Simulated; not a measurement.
## Bands of VIr

```yaml
crystal:
  lattice:
    - [2.74700, 0.00000, 0.00000]
    - [0.00000, 2.74700, 0.00000]
    - [0.00000, 0.00000, 3.63273]
  atoms:
    - { symbol: V, position: [0.50000, 0.50000, 0.50000] }
    - { symbol: Ir, position: [0.00000, 0.00000, 0.00000] }
```

Atoms are numbered in the order listed.

Conventional cell: a = 2.747 Å, b = 2.747 Å, c = 3.633 Å, α = 90.00°, β = 90.00°, γ = 90.00°. V (atom 1) has 8 Ir at 2.66 Å and 4 V at 2.75 Å as nearest neighbours. Ir (atom 2) is surrounded by 8 V at 2.66 Å and 4 Ir at 2.75 Å.

Structure from Materials Project entry mp-1281 (possibly hypothetical), not relaxed further.

No spin–orbit coupling, which matters for the heavy atoms here.

These are results of DFT, r2SCAN, all-electron LAPW, scalar-relativistic, not measurements.

The runs use a Γ-centred 13×13×10 k mesh, Fermi–Dirac smearing of 0.05 eV, basis error target 0.5 meV/atom, no spin polarisation.

Points in fractions of the reciprocal vectors of this cell: Γ (0, 0, 0), X (0, 0.5, 0), M (0.5, 0.5, 0), Z (0, 0, 0.5), R (0, 0.5, 0.5), A (0.5, 0.5, 0.5). The path joins them by straight lines in the order Γ–X–M–Γ–Z–R–A–Z–X; legs that retrace an earlier one aren't tabulated. Energies are in eV from the Fermi level.

Question: Metal or insulator at this level of theory?

Answer: No gap opens: metallic or semimetallic.

Question: Tabulate bands 24 to 30, counted from the lowest band of the run, along the path.

Answer: 
```csv
k (1/Å),point,band 24,band 25,band 26,band 27,band 28,band 29,band 30
0.00,Γ,-2.24,-2.24,-0.58,-0.22,1.36,2.66,2.91
0.16,,-2.34,-2.19,-0.53,-0.32,1.34,2.06,2.52
0.33,,-2.63,-2.05,-0.59,-0.42,1.03,1.32,2.17
0.49,,-3.04,-1.82,-0.97,-0.36,0.17,1.40,1.74
0.65,,-3.47,-1.52,-1.37,-0.49,-0.49,1.34,1.69
0.82,,-3.73,-1.71,-1.20,-0.95,-0.77,1.01,1.70
0.98,,-3.41,-1.94,-1.23,-1.05,-0.92,0.81,1.39
1.14,X,-3.35,-2.02,-1.32,-1.16,-0.80,0.74,1.26
1.31,,-3.66,-2.07,-2.05,-0.65,-0.07,0.81,1.35
1.47,,-4.04,-2.95,-1.76,0.20,0.80,1.02,1.61
1.63,,-3.76,-3.43,-1.12,1.03,1.31,1.59,1.98
1.80,,-4.43,-2.24,-0.26,1.63,1.72,2.24,2.39
1.96,,-4.94,-0.74,0.72,1.93,2.24,2.72,2.76
2.12,,-5.25,0.83,1.70,2.14,2.55,3.02,3.03
2.29,M,-5.35,2.03,2.22,2.37,2.37,2.65,2.90
2.52,,-5.17,0.35,1.27,2.10,2.37,2.50,2.76
2.75,,-4.62,-1.42,-0.61,1.45,1.74,1.88,2.24
2.98,,-3.76,-2.97,-1.99,0.90,0.94,1.00,1.94
3.21,,-3.64,-2.76,-1.95,0.17,0.34,1.03,1.67
3.44,,-2.96,-2.13,-1.10,-0.16,0.29,1.34,1.77
3.67,,-2.44,-2.16,-0.48,-0.44,1.34,1.55,2.39
3.90,Γ,-2.24,-2.24,-0.58,-0.22,1.36,2.66,2.91
4.03,,-2.21,-2.21,-0.64,-0.21,1.31,2.64,2.81
4.15,,-2.13,-2.13,-0.80,-0.16,1.13,2.52,2.52
4.28,,-1.99,-1.99,-1.03,-0.09,0.78,2.03,2.12
4.40,,-1.82,-1.82,-1.30,-0.01,0.11,1.37,1.67
4.52,,-1.63,-1.63,-1.56,-0.77,0.08,1.00,1.26
4.65,,-1.74,-1.51,-1.47,-1.47,0.14,0.79,0.95
4.77,Z,-1.81,-1.81,-1.40,-1.40,0.16,0.72,0.83
4.93,,-2.11,-1.88,-1.45,-1.14,-0.25,0.90,0.94
5.10,,-2.36,-2.03,-1.59,-0.89,-0.85,1.23,1.36
5.26,,-2.20,-2.19,-1.77,-1.53,-0.60,1.60,1.88
5.42,,-2.31,-2.08,-1.97,-1.64,-0.37,1.95,2.31
5.59,,-2.38,-2.14,-1.93,-0.93,-0.16,2.15,2.53
5.75,,-2.39,-2.26,-0.60,-0.37,0.07,2.07,2.62
5.91,R,-2.39,-2.30,-0.21,0.12,0.24,1.85,2.59
6.08,,-2.42,-2.32,-0.12,-0.12,-0.07,1.84,2.58
6.24,,-2.74,-2.11,-0.78,-0.44,0.14,1.80,2.54
6.40,,-3.19,-1.78,-1.41,-0.82,0.54,1.73,2.50
6.57,,-3.65,-1.92,-1.36,-1.18,0.98,1.66,2.48
6.73,,-2.82,-2.30,-1.46,-0.95,1.31,1.69,2.59
6.89,,-2.53,-2.05,-1.65,-0.78,1.43,1.90,2.80
7.06,A,-2.61,-1.71,-1.71,-0.81,1.44,2.04,2.90
7.29,,-2.46,-2.10,-1.87,-0.74,1.41,1.75,2.68
7.52,,-2.88,-2.38,-2.10,-1.00,1.25,1.25,2.12
7.75,,-3.65,-3.16,-1.76,-1.48,0.94,0.98,1.39
7.98,,-3.40,-2.99,-1.70,-1.64,0.63,0.83,0.92
8.21,,-2.89,-2.31,-1.77,-1.23,-0.13,0.82,1.09
8.44,,-2.30,-1.94,-1.60,-0.86,-0.45,0.83,0.99
8.67,Z,-1.81,-1.81,-1.40,-1.40,0.16,0.72,0.83
8.88,,-2.13,-1.59,-1.52,-1.13,-0.21,0.79,1.21
9.08,,-2.64,-1.77,-1.13,-0.76,-0.66,0.87,1.47
9.29,,-3.12,-1.98,-1.01,-0.78,-0.47,1.06,1.44
9.49,,-3.36,-2.03,-1.25,-0.73,-0.40,1.29,1.47
9.70,,-3.15,-1.99,-1.28,-0.90,-0.65,1.11,2.10
9.90,,-3.13,-2.00,-1.18,-1.02,-1.01,0.91,1.51
10.11,X,-3.35,-2.02,-1.32,-1.16,-0.80,0.74,1.26
```

Run time: the run behind this (2 atoms in its input) needed 87 s of wall time on one thread of Arm Neoverse V1. The command was `dft run input.yaml --threads 1 --pin off --max-ram 2048MiB --backend cpu --events-out ev --progress --plain --runs-dir out`. The host was shared with other jobs. The program was a development build.
